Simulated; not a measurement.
Here is a calculation.

File input.yaml:

```yaml
crystal:
  lattice:
    - [3.99, 0.0, 0.0]
    - [0.0, 3.99, 0.0]
    - [0.0, 0.0, 5.01]
  atoms:
    - { symbol: Pb, position: [0.5, 0.0, 0.76] }
    - { symbol: Pb, position: [0.0, 0.5, 0.24] }
    - { symbol: O, position: [0.5, 0.5, 0.0] }
    - { symbol: O, position: [0.0, 0.0, 0.0] }
kpoints:
  mp_grid: { grid: [4, 4, 4] }
scf:
  occupations: { method: fermi_dirac, width: 0.03 }
hamiltonian:
  xc: pbesol
  pseudopotentials: { kind: all_electron, lapw: { basis_error: 0.002 } }
output:
  forces: true
  stress: true
  eigenvalues: true
```

Potentials or basis: all-electron LAPW, scalar-relativistic.

Launch:

```console
$ dft run input.yaml --threads 2 --pin off --max-ram 8192MiB --backend cpu --events-out ev --progress --plain --runs-dir out
```

Q: What does it give for the band gap on the k mesh?

A: 1.09 eV, indirect (least direct gap 2.04 eV).

Q: Predict the largest force.

A: 0.330 eV/Å.

Forces on the atoms (eV/Å):
```
Pb   0.000  0.000  0.330
Pb   0.000  0.000 -0.330
O    0.000  0.000  0.000
O    0.000  0.000  0.000
```

Caveat: spin-orbit coupling is left out, which as a rule narrows the gap of such compounds by several tenths of an eV. A k mesh can miss the band edges.

Cost: the PBEsol single point behind this (4 atoms in its input) needed 13 s (wall time) on 2 threads of Arm Neoverse V2, with a peak memory of 0.42 GiB. The host was shared, so the time is rough. The program was a development build.
